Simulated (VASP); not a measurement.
# K2Te (Fm-3m) in VASP: notebook, part 2 of 2

VASP 6.6.1. The steps go on from the part before.

**4. Single point, PBE**

File INCAR:

```
PREC = Accurate
ENCUT = 520
EDIFF = 1E-6
ISMEAR = 0
SIGMA = 0.02
LREAL = F
LASPH = T
NELM = 100
ALGO = Normal
ISIF = 2
LWAVE = F
LCHARG = T
GGA = PE
LELF = T
LVHAR = T
NBANDS = 19
```

File KPOINTS:

```
regular mesh
0
Gamma
  6 6 6
```

File POSCAR:

```
K2Te
1.0
    0.0000000000      4.1149132952      4.1149132952
    4.1149132952      0.0000000000      4.1149132952
    4.1149132952      4.1149132952      0.0000000000
K Te
2 1
Direct
    0.2500000000      0.2500000000      0.2500000000
    0.7500000000      0.7500000000      0.7500000000
    0.0000000000      0.0000000000      0.0000000000
```

Potentials or basis: VASP PAW PBE potentials, release 64 (K_sv, Te).

Launch:

```sh
> cat potpaw_PBE.64/K_sv/POTCAR potpaw_PBE.64/Te/POTCAR > POTCAR
> mpirun -np 1 vasp_std > vasp.out
```

OUTCAR:

```text
PREC = Accurate
   ENCUT = 520
   EDIFF = 1E-6
   ISMEAR = 0
   LREAL = F
   LASPH = T
   NELM = 100
   ISIF = 2
   GGA = PE

 ion  position               nearest neighbor table
   1  0.250  0.250  0.250-   3 3.56   3 3.56   3 3.56   3 3.56
   2  0.750  0.750  0.750-   3 3.56   3 3.56   3 3.56   3 3.56
   3  0.000  0.000  0.000-   2 3.56   2 3.56   2 3.56   1 3.56   1 3.56   1 3.56   2 3.56   1 3.56

  LATTYP: Found a face centered cubic cell.
 ALAT       =     8.2298265904

  Lattice vectors:

 A1 = (   0.0000000000,   4.1149132952,   4.1149132952)
 A2 = (   4.1149132952,   0.0000000000,   4.1149132952)
 A3 = (   4.1149132952,   4.1149132952,   0.0000000000)

Analysis of symmetry for initial positions (statically):
=====================================================================
 Subroutine PRICEL returns:
 Original cell was already a primitive cell.

 Routine SETGRP: Setting up the symmetry group for a
 face centered cubic supercell.

 Subroutine GETGRP returns: Found 48 space group operations
 (whereof 48 operations were pure point group operations)
 out of a pool of 48 trial point group operations.

The static configuration has the point symmetry O_h .

Analysis of symmetry for dynamics (positions and initial velocities):
=====================================================================
 Subroutine PRICEL returns:
 Original cell was already a primitive cell.

 Routine SETGRP: Setting up the symmetry group for a
 face centered cubic supercell.

 Subroutine GETGRP returns: Found 48 space group operations
 (whereof 48 operations were pure point group operations)
 out of a pool of 48 trial point group operations.

The dynamic configuration has the point symmetry O_h .

 Subroutine INISYM returns: Found 48 space group operations
 (whereof 48 operations are pure point group operations),
 and found     1 'primitive' translations

----------------------------------------------------------------------------------------

                                     Primitive cell

  volume of cell :     139.3516

  direct lattice vectors                    reciprocal lattice vectors
     0.000000000  4.114913295  4.114913295    -0.121509243  0.121509243  0.121509243
     4.114913295  0.000000000  4.114913295     0.121509243 -0.121509243  0.121509243
     4.114913295  4.114913295  0.000000000     0.121509243  0.121509243 -0.121509243

  length of vectors
     5.819366190  5.819366190  5.819366190     0.210460183  0.210460183  0.210460183

  position of ions in fractional coordinates (direct lattice)
     0.250000000  0.250000000  0.250000000
     0.750000000  0.750000000  0.750000000
     0.000000000  0.000000000  0.000000000

  ion indices of the primitive-cell ions
   primitive index   ion index
                 1           1
                 2           2
                 3           3

----------------------------------------------------------------------------------------

 KPOINTS: regular mesh

Automatic generation of k-mesh.
 Grid dimensions read from file:
 generate k-points for:    6    6    6

 Generating k-lattice:

  Cartesian coordinates                     Fractional coordinates (reciprocal lattice)
    -0.020251541  0.020251541  0.020251541     0.166666667  0.000000000  0.000000000
     0.020251541 -0.020251541  0.020251541     0.000000000  0.166666667  0.000000000
     0.020251541  0.020251541 -0.020251541     0.000000000  0.000000000  0.166666667

  Length of vectors
     0.035076697  0.035076697  0.035076697

  Shift w.r.t. Gamma in fractional coordinates (k-lattice)
     0.000000000  0.000000000  0.000000000

 Subroutine IBZKPT returns following result:
 ===========================================

 Found     16 irreducible k-points:

 Following reciprocal coordinates:
            Coordinates               Weight
  0.000000  0.000000  0.000000      1.000000
  0.166667  0.000000  0.000000      8.000000
  0.333333  0.000000  0.000000      8.000000
  0.500000  0.000000  0.000000      4.000000
  0.166667  0.166667  0.000000      6.000000
  0.333333  0.166667  0.000000     24.000000
[... 8 lines left out ...]
 -0.333333  0.333333  0.166667     24.000000
 -0.333333  0.500000  0.166667     12.000000
   k-points           NKPTS =     16   k-points in BZ     NKDIM =     16   number of bands    NBANDS=     19
   number of dos      NEDOS =    301   number of ions     NIONS =      3
   total plane-waves  NPLWV = 110592
   dimension x,y,z NGX =    48 NGY =   48 NGZ =   48
   dimension x,y,z NGXF=    96 NGYF=   96 NGZF=   96
   ions per type =               2   1
   NGX,Y,Z   is equivalent  to a cutoff of  13.71, 13.71, 13.71 a.u.
   NGXF,Y,Z  is equivalent  to a cutoff of  27.42, 27.42, 27.42 a.u.
 SYSTEM =  unknown system
   PREC   = accura    normal or accurate (medium, high low for compatibility)
   ISTART =      0    job   : 0-new  1-cont  2-samecut
   ICHARG =      2    charge: 1-file 2-atom 10-const
   ISPIN  =      1    spin polarized calculation?
   LNONCOLLINEAR =      F non collinear calculations
   LSORBIT =      F    spin-orbit coupling
   LASPH  =      T    aspherical Exc in radial PAW
   ENCUT  =  520.0 eV  38.22 Ry    6.18 a.u.  10.82 10.82 10.82*2*pi/ulx,y,z
   NELM   =    100;   NELMIN=  2; NELMDL= -5     # of ELM steps
   EDIFF  = 0.1E-05   stopping-criterion for ELM
   LREAL  =      F    real-space projection
   EDIFFG = 0.1E-04   stopping-criterion for IOM
   NSW    =      0    number of steps for IOM
   IBRION =     -1    ionic relax: 0-MD 1-quasi-New 2-CG
   NFREE  =      0    steps in history (QN), initial steepest desc. (CG)
   ISIF   =      2    stress and relaxation
   ISYM   =      2    0-nonsym 1-usesym 2-fastsym
   POTIM  = 0.5000    time-step for ionic-motion
   TEBEG  =    0.0;   TEEND  =   0.0 temperature during run
   PSTRESS=    0.0 pullay stress
   NELECT =      24.0000    total number of electrons
   NUPDOWN=      -1.0000    fix difference up-down
   EMIN   =  10.00;   EMAX   =-10.00  energy-range for DOS
   EFERMI =   0.00;   METHOD = LEGACY
   ISMEAR =     0;   SIGMA  =   0.02  broadening in eV -4-tet -1-fermi 0-gaus
   EFERMI_NEDOS =   21; number of points for ismear=-14 and -15
   IALGO  =     38    algorithm
   IMIX   =      4    mixing-type and parameters
     AMIX     =   0.40;   BMIX     =  1.00
     AMIX_MAG =   1.60;   BMIX_MAG =  1.00
  volume/ion in A,a.u.               =      46.45       313.46
  Fermi-wavevector in a.u.,A,eV,Ry     =   0.910838  1.721235 11.287749  0.829626
  Thomas-Fermi vector in A             =   2.035047
   LORBIT       =      0    0 simple, 1 ext, 2 COOP (PROOUT), +10 PAW based schemes
   GGA     = PE    functional components
   LHFCALC =     F    Hartree Fock is set to
   AEXX    =    0.0000 exact exchange contribution
   IVDW    =     0    specifies the selected vdW correction
   LEPSILON=     F    determine dielectric tensor
   LRPA    =     F    only Hartree local field effects (RPA)
 non-spin polarized calculation
 Gauss-broadening in eV      SIGMA  =   0.02
  energy-cutoff  :      520.00
  volume of cell :      139.35
 maximum number of plane-waves:      3812
 NGX is ok and might be reduce to    48
   NGX = 21   NGY = 21   NGZ = 21

 number of electron      24.0000001 magnetization

 Free energy of the ion-electron system (eV)
  ---------------------------------------------------
  ext. energy  EPLUGINS =         0.00000000
  ---------------------------------------------------
  free energy    TOTEN  =        -8.33556060 eV

  energy without entropy =       -8.33556060  energy(sigma->0) =       -8.33556060

 E-fermi :  -0.1000     XC(G=0):  -6.7540

 val. band max:       -0.2492499378   @ k =   0.5000   0.0000   0.0000
 cond. band min:       1.8883583245   @ k =   0.0000   0.0000   0.0000
 fundamental gap:      2.1376082623
 Fermi energy:        -0.0999655115

 k-point     1 :       0.0000    0.0000    0.0000
  band No.  band energies     occupation
      1     -29.8535      2.00000
      2     -29.8303      2.00000
      3     -13.3949      2.00000
      4     -13.3949      2.00000
      5     -13.3949      2.00000
      6     -13.2971      2.00000
[... 11 lines left out ...]
     18       6.1636      0.00000
     19       6.6892      0.00000
[... 313 lines left out ...]
      3     -13.4551      2.00000
      4     -13.4244      2.00000
      5     -13.3847      2.00000
      6     -13.3168      2.00000
[... 11 lines left out ...]
     18       6.3225      0.00000
     19       6.7497      0.00000

------------------------ aborting loop because EDIFF is reached ----------------------------------------

  FORCE on cell =-STRESS in cart. coord.  units (eV):
  Direction    XX          YY          ZZ          XY          YZ          ZX
  --------------------------------------------------------------------------------------
  -------------------------------------------------------------------------------------
  Total        0.0249210      0.0249210      0.0249210      0.0000000     -0.0000000      0.0000000
  in kB        0.2865259      0.2865259      0.2865259      0.0000000     -0.0000000      0.0000000
  external PRESSURE =       0.2865259 kB  Pullay stress =       0.0000000 kB

 VOLUME and BASIS-vectors are now :
 -----------------------------------------------------------------------------
  energy-cutoff  :      520.00
  volume of cell :      139.35
      direct lattice vectors                 reciprocal lattice vectors
     0.000000000  4.114913295  4.114913295    -0.121509243  0.121509243  0.121509243
     4.114913295  0.000000000  4.114913295     0.121509243 -0.121509243  0.121509243
     4.114913295  4.114913295  0.000000000     0.121509243  0.121509243 -0.121509243

 POSITION                                       TOTAL-FORCE (eV/Angst)
 -----------------------------------------------------------------------------------
      2.05746      2.05746      2.05746        -0.000000     -0.000000     -0.000000
      6.17237      6.17237      6.17237         0.000000      0.000000      0.000000
      0.00000      0.00000      0.00000        -0.000000      0.000000     -0.000000
 -----------------------------------------------------------------------------------
    total drift:                               -0.000000     -0.000000      0.000000

  FREE ENERGIE OF THE ION-ELECTRON SYSTEM (eV)
  ---------------------------------------------------
  free  energy   TOTEN  =        -8.3355606021 eV

  energy  without entropy=       -8.3355606021  energy(sigma->0) =       -8.33556060
```

OSZICAR:

```text
N       E                     dE             d eps       ncg     rms          rms(c)
DAV:   1     0.150851431311E+03    0.15085E+03   -0.10273E+04   608   0.103E+03
DAV:   2     0.347191664150E+01   -0.14738E+03   -0.14385E+03   653   0.283E+02
DAV:   3    -0.860031177914E+01   -0.12072E+02   -0.12033E+02  1077   0.643E+01
DAV:   4    -0.896045414425E+01   -0.36014E+00   -0.35994E+00   847   0.105E+01
DAV:   5    -0.898160755413E+01   -0.21153E-01   -0.21152E-01   932   0.166E+00    0.439E+00
DAV:   6    -0.840126663861E+01    0.58034E+00   -0.11517E+00   659   0.278E+00    0.345E+00
DAV:   7    -0.830951360017E+01    0.91753E-01   -0.74179E-01   720   0.222E+00    0.189E+00
DAV:   8    -0.833295581436E+01   -0.23442E-01   -0.10988E-01   736   0.129E+00    0.412E-01
DAV:   9    -0.833149750791E+01    0.14583E-02   -0.17835E-02   869   0.381E-01    0.198E-01
DAV:  10    -0.833446038413E+01   -0.29629E-02   -0.37624E-03   680   0.205E-01    0.672E-02
DAV:  11    -0.833541588932E+01   -0.95551E-03   -0.24351E-03   734   0.157E-01    0.271E-02
DAV:  12    -0.833547942546E+01   -0.63536E-04   -0.14313E-04   834   0.370E-02    0.190E-02
DAV:  13    -0.833556027028E+01   -0.80845E-04   -0.25364E-04   691   0.459E-02    0.105E-02
DAV:  14    -0.833556060208E+01   -0.33180E-06   -0.40410E-06   657   0.934E-03
   1 F= -.83355606E+01 E0= -.83355606E+01  d E =-.704935E-27
```

Wall time 34 s (1 thread of Intel Xeon 6975P-C (Granite Rapids), shared host); peak memory 0.31 GiB.

Results:

- Free energy: -8.3356 eV
- Pressure: 0.0 GPa
- Band gap on the k mesh: 2.14 eV, indirect (least direct gap 2.18 eV)

Levels at points of the mesh, in eV from the valence-band top:
| k point | band 8 | band 9 | band 10 | band 11 | band 12 | band 13 | band 14 | band 15 | band 16 | band 17 |
| --- | --- | --- | --- | --- | --- | --- | --- | --- | --- | --- |
| (0.00, 0.00, 0.00) | -13.05 | -8.51 | -0.05 | -0.05 | -0.05 | 2.14 | 4.97 | 4.97 | 6.41 | 6.41 |
| (0.50, 0.00, 0.00) | -13.10 | -8.39 | -0.70 | 0.00 | 0.00 | 3.90 | 4.62 | 4.96 | 4.96 | 6.63 |
| (0.50, 0.50, 0.00) | -13.02 | -8.36 | -0.76 | -0.03 | -0.03 | 3.14 | 4.26 | 6.00 | 6.28 | 6.58 |

Caveat: spin-orbit coupling is left out, which moves the levels of the heavy elements. PBE gaps usually lie below the measured ones, often by a third to a half.
